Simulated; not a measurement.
Runs of the program on BaO2. It takes space group I4/mmm (No. 139, tetragonal). Conventional cell: a = 3.802 Å, b = 3.802 Å, c = 6.779 Å, α = 90.00°, β = 90.00°, γ = 90.00°. Ba (site symmetry 4/mmm) is surrounded by 10 O at 2.65 to 2.79 Å. O (site symmetry 4mm) is surrounded by 1 O at 1.48 Å.

```csv
task,level,spin,cell,k mesh,cutoff (eV),points for each segment of the path,gap on the mesh (eV),pressure (GPa),largest force (eV/Å)
band structure,RPBE,off,as given,10 × 10 × 10,420,14,2.41,(b),0.25
relaxation of cell and atoms,RPBE,off,relaxed,10 × 10 × 10,420,-,2.53,0.0,0.01
band structure,PBEsol,"SOC, no magnetisation",as given,7 × 7 × 7,420,14,2.18,-1.8,(a)
band structure,r2SCAN,"SOC, no magnetisation",as given,7 × 7 × 7,500,14,2.76,1.1,0.13
```

Alike in all rows: potentials or basis built-in PAW; smearing fermi-dirac 0.05 eV.

Problem. Fill in the values left out.

Solution. (a) 0.26; (b) 6.4.

Caveats: the PAW data sets come from PBE, with cores solved anew for the run's functional, which leaves a small shift of forces and pressure; spin-orbit coupling is left out, which moves the levels of the heavy elements (some runs); the k mesh misses the band edges, so the gap on the mesh is wider than the one along the path (some runs); the plane-wave basis is chosen anew once the cell has moved, so the energies of steps on either side of that aren't comparable (some runs).

A k mesh can miss the band edges, and rows without SOC leave out spin-orbit coupling on Ba.

Runs at the PBE level aren't shown here.

Wall time of the runs with 3 atoms in the input: RPBE band structure, 6.4 s; RPBE cell relaxation, 34 s; PBEsol band structure with spin-orbit coupling, 35 s; r2SCAN band structure with spin-orbit coupling, 64 s. They ran on one thread of Intel Xeon at 2.3 GHz. The times give a sense of scale, and aren't a controlled comparison. The hosts were shared, so the times are rough. The program was a development build.
